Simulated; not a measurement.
## CuI: electron density at the nuclei under pressure

```
Cu I
1.0
     4.31000    0.00000    0.00000
    -2.15500    3.73257    0.00000
     0.00000    0.00000    7.09000
Cu I
2 2
Cartesian
  0.0000 2.4884 0.0000
  2.1550 1.2442 3.5450
  0.0000 2.4884 2.7296
  2.1550 1.2442 6.2747
```

Atom numbers follow the list: Cu1, Cu2, I3, I4.

The geometry is COD entry 9008867, unchecked; take it as a test cell.

Spin–orbit coupling is left out, though it moves levels of the heavy atoms by tenths of an eV or more.

The calculation used DFT, PBEsol, all-electron PAW with datasets made for the crystal, scalar-relativistic.

Sampling and basis: a Γ-centred 11×11×6 k mesh, Fermi–Dirac smearing of 0.03 eV, cutoff 220 eV (chosen by the program for this cell), no spin polarisation.

The contact density is the mean electron density over the nuclear volume; its changes set Mössbauer isomer shifts. Changes below are taken from the unscaled cell, where it is 147308 e/Å³ at Cu1, 1.60147e+06 e/Å³ at I3.

The datasets are made afresh for each cell, so very small changes are uncertain. Scalar relativity leaves out the p1/2 density at heavy nuclei.

**Question.** Does compression raise or lower the contact density at Cu1?

**Answer.** It raises it, by 4.51 e/Å³ over the whole range.

**Question.** Tabulate the changes with volume.

**Answer.** 
```json
{"V/V(cell)": "0.9400", "P (GPa)": "-0.9", "Δρ(0) Cu1 (e/Å³)": "2.39", "Δρ(0) I3 (e/Å³)": "-3.11"}
{"V/V(cell)": "0.9600", "P (GPa)": "-1.8", "Δρ(0) Cu1 (e/Å³)": "1.56", "Δρ(0) I3 (e/Å³)": "-2.02"}
{"V/V(cell)": "0.9800", "P (GPa)": "-2.5", "Δρ(0) Cu1 (e/Å³)": "0.77", "Δρ(0) I3 (e/Å³)": "-0.99"}
{"V/V(cell)": "0.9900", "P (GPa)": "-2.9", "Δρ(0) Cu1 (e/Å³)": "0.38", "Δρ(0) I3 (e/Å³)": "-0.49"}
{"V/V(cell)": "1.0000", "P (GPa)": "-3.2", "Δρ(0) Cu1 (e/Å³)": "0.00", "Δρ(0) I3 (e/Å³)": "0.00"}
{"V/V(cell)": "1.0100", "P (GPa)": "-3.5", "Δρ(0) Cu1 (e/Å³)": "-0.37", "Δρ(0) I3 (e/Å³)": "0.48"}
{"V/V(cell)": "1.0200", "P (GPa)": "-3.8", "Δρ(0) Cu1 (e/Å³)": "-0.74", "Δρ(0) I3 (e/Å³)": "0.94"}
{"V/V(cell)": "1.0400", "P (GPa)": "-4.3", "Δρ(0) Cu1 (e/Å³)": "-1.44", "Δρ(0) I3 (e/Å³)": "1.84"}
{"V/V(cell)": "1.0600", "P (GPa)": "-4.7", "Δρ(0) Cu1 (e/Å³)": "-2.12", "Δρ(0) I3 (e/Å³)": "2.69"}
```

Cost: 9 timed runs behind this (inputs of 4 atoms) needed 41 to 97 s of wall time each (median 54 s), on one thread of Arm Neoverse V2. Launch command: `dft run input.yaml --threads 1 --pin off --max-ram 6144MiB --backend cpu --events-out ev --progress --plain --runs-dir out`. The hosts were shared, so the times are rough. The program was a development build.
